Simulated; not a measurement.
# Convergence of TlI

```
CELL_PARAMETERS angstrom
4.19800 0.00000 0.00000
0.00000 4.19800 0.00000
0.00000 0.00000 4.19800
ATOMIC_POSITIONS crystal
Tl 0.00000 0.00000 0.00000
I 0.50000 0.50000 0.50000
```

Atom numbers follow the list: Tl1, I2.

The cell is COD entry 9008795, as deposited and not checked against the literature; nothing was relaxed.

No spin–orbit coupling, which matters for the heavy atoms here.

Method: DFT, PBE, all-electron LAPW, scalar-relativistic.

Numerical set-up: a Γ-centred 6×6×6 k mesh, Fermi–Dirac smearing of 0.03 eV, basis error target 0.5 meV/atom, no spin polarisation. One setting is then changed at a time.

```
      k mesh  free energy less the base's (meV/atom)  P (GPa)  gap on the mesh (eV)  cutoff chosen (eV)
6×6×6 (base)                                     0.0     1.21                 1.617                 139
       2×2×2                                     332     4.95                 1.512                 139
       3×3×3                                    13.1     1.19                 3.129                 139
       4×4×4                                     9.6     1.37                 1.683                 139
       8×8×8                                    -0.5     1.20                 1.663                 139
```

Timing: 5 timed runs behind this (inputs of 2 atoms) took 2.5 to 26 s of wall time each (median 3.7 s), on one thread of AMD EPYC 7R43 (Zen 3) or Arm Neoverse V1. Launch command: `dft run input.yaml --threads 1 --pin off --max-ram 2048MiB --backend cpu --events-out ev --progress --plain --runs-dir out`. The hosts were shared, and the program was a development build.
